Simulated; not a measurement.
# HfH2: equal strain of all cell vectors

How does HfH2 answer equal strain of all cell vectors between -3 and +3 %? At each strain the shape is held and the atoms relax, within the symmetry that is left.

Program: an electronic-structure code. Level of theory: DFT PBE, scalar-relativistic, plane waves, PAW. These are calculated values, not measurements.

2 further runs of the same task are left out: 2 set aside as unsound or not needed.

## Step 1: The starting structure

Symmetry: I4/mmm, No. 139, tetragonal system. Conventional cell: a = 3.491 Å, b = 3.491 Å, c = 4.308 Å, α = 90.00°, β = 90.00°, γ = 90.00°. Around Hf (site symmetry 4/mmm) lie 8 H at 2.05 Å. H (site symmetry -4m2) is surrounded by 4 Hf at 2.05 Å.

Structure file:

```cif
data_structure
_symmetry_space_group_name_H-M 'P 1'
_symmetry_Int_Tables_number 1
_cell_length_a 3.4912
_cell_length_b 3.4912
_cell_length_c 4.3084
_cell_angle_alpha 90.000
_cell_angle_beta 90.000
_cell_angle_gamma 90.000
_cell_volume 52.51
loop_
_atom_site_label
_atom_site_type_symbol
_atom_site_fract_x
_atom_site_fract_y
_atom_site_fract_z
_atom_site_occupancy
Hf1 Hf 0.00000 0.00000 0.00000 1
Hf2 Hf 0.50000 0.50000 0.50000 1
H1 H 0.00000 0.50000 0.25000 1
H2 H 0.50000 0.00000 0.25000 1
H3 H 0.50000 0.00000 0.75000 1
H4 H 0.00000 0.50000 0.75000 1
```

The unstrained cell was computed beforehand with the same settings: E(σ→0) = -31509.0516 eV for 6 atoms, gap none (metal).

## Step 2: The cell strained by -1.0 %

Input file input.yaml:

```yaml
crystal:
  lattice:
    - [3.4562996667, 0.0, 0.0]
    - [0.0, 3.4562996667, 0.0]
    - [0.0, 0.0, 4.2653503757]
  atoms:
    - { symbol: Hf, position: [0.0, 0.0, 0.0] }
    - { symbol: Hf, position: [0.5, 0.5, 0.5] }
    - { symbol: H, position: [0.0, 0.5, 0.25] }
    - { symbol: H, position: [0.5, 0.0, 0.25] }
    - { symbol: H, position: [0.5, 0.0, 0.75] }
    - { symbol: H, position: [0.0, 0.5, 0.75] }
basis:
  ecutwfc: 420
kpoints:
  mp_grid: { grid: [10, 10, 8] }
hamiltonian:
  xc: pbe
scf:
  occupations: { method: gaussian, width: 0.1 }
output:
  forces: true
  stress: true
  eigenvalues: true
```

Further runs follow: At +1.0 %; strain -2.0 %; the cell strained by +2.0 %; At -3.0 %; the cell strained by +3.0 %.

Q: Predict the outcome of this session. Wanted: (1/V) d²E/dε² at zero strain, cubic fit.

**Answer**, as computed:

| quantity | value |
| --- | --- |
| largest energy cost | 35.2 meV/atom at -3.0 % |
| (1/V) d²E/dε² at zero strain, cubic fit | 1324 GPa |

What this shows: The curvature of the energy, 1324 GPa, is nine times the bulk modulus at fixed shape. Compression by 3 % costs 35.2 meV/atom and stretching 29.9. On this cell's mesh the unstrained reference holds a stress of up to 0.46 GPa. Spin-orbit coupling is left out for Hf.

Wall-clock times: PBE single point (7 runs, 6 atoms), 7.1 to 9.5 s each on one thread (processor not recorded); PBE cell relaxation (3 atoms), 50 s on one thread of Arm Neoverse V1. Launch command of the longest: `dft run input.yaml --threads 1 --pin off --max-ram 2560MiB --backend cpu --events-out ev --progress --plain --runs-dir out`. The times give a sense of scale, and aren't a controlled comparison. Some hosts were shared, so the times are rough. The program was a development build.
